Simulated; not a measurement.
SnSb: optical spectrum with PBEsol

The system is SnSb.

```
Sb Sn
1.0
     3.80331    0.00000    0.00000
     0.00000    3.80331    0.00000
     0.00000    0.00000    3.80331
Sb Sn
1 1
Direct
  0.00000 0.00000 0.00000
  0.50000 0.50000 0.50000
```

Measurements of this composition are mostly on another form, of space group No. 166.

- Program: an electronic-structure code
- Task: optical spectrum
- Functional: PBEsol
- Potentials or basis: all-electron LAPW, relativistic spinors
- Cutoff: 577 eV (chosen from the basis error)
- Basis error allowed: 0.001 eV/atom
- k mesh: 5 × 5 × 5
- Occupations: fermi-dirac, width 0.1 eV
- Spin: spin-orbit coupling, no magnetisation
- Optics k mesh: 7 × 7 × 7
- Broadening: 0.2 eV
- Sphere radius (all atoms): 0.988 Å

```json
{
 "Band gap on the k mesh": "none (metal or under the smearing width)"
}
```

Levels at points of the mesh, in eV from the Fermi level:
| k point | band 75 | band 76 | band 77 | band 78 | band 79 | band 80 |
| --- | --- | --- | --- | --- | --- | --- |
| (0.00, 0.00, 0.00) | -0.76 | -0.76 | -0.76 | -0.76 | 3.74 | 3.74 |

Dielectric function (mean over the directions given):
| energy (eV) | real part | imaginary part |
| --- | --- | --- |
| 0.30 | 39.09 | 134.48 |
| 0.70 | 46.93 | 29.25 |
| 1.20 | -33.66 | 82.05 |
| 1.70 | 5.97 | 31.58 |
| 2.10 | -22.95 | 27.45 |
| 2.60 | -13.30 | 9.66 |
| 3.10 | -9.21 | 7.62 |
| 3.60 | -8.04 | 6.14 |
| 4.00 | -2.76 | 2.51 |
| 4.50 | -5.90 | 6.65 |
| 5.00 | -2.65 | 2.22 |
| 5.40 | -2.73 | 4.53 |
| 5.90 | -3.43 | 0.80 |
| 6.40 | -1.97 | 0.56 |
| 6.90 | -1.14 | 0.97 |
| 7.30 | -0.19 | 0.81 |
| 7.80 | -1.11 | 1.73 |
| 8.30 | -1.14 | 1.08 |
| 8.80 | -0.48 | 0.80 |
| 9.20 | -0.86 | 0.74 |
| 9.70 | -0.12 | 0.20 |
| 10.20 | -0.05 | 0.57 |
| 10.60 | 0.08 | 0.70 |
| 11.10 | -0.19 | 0.40 |
| 11.60 | 0.18 | 0.33 |
| 12.10 | 0.31 | 0.19 |
| 12.50 | 0.44 | 0.42 |
| 13.00 | 0.30 | 0.48 |
| 13.50 | 0.24 | 0.34 |
| 14.00 | 0.35 | 0.18 |

It took 3.8 min on 1 thread of AMD EPYC 9R45 96-Core Processor (Zen 5), with other jobs on the host, peak memory 1.6 GiB.

Caveat: local fields are left out; the k mesh is thin for a metal, which can move the energy by tens of meV per atom; spectra need much finer meshes, so this one isn't converged; independent-particle spectra lack excitons; the intraband (Drude) part of a metal's response may be missing.
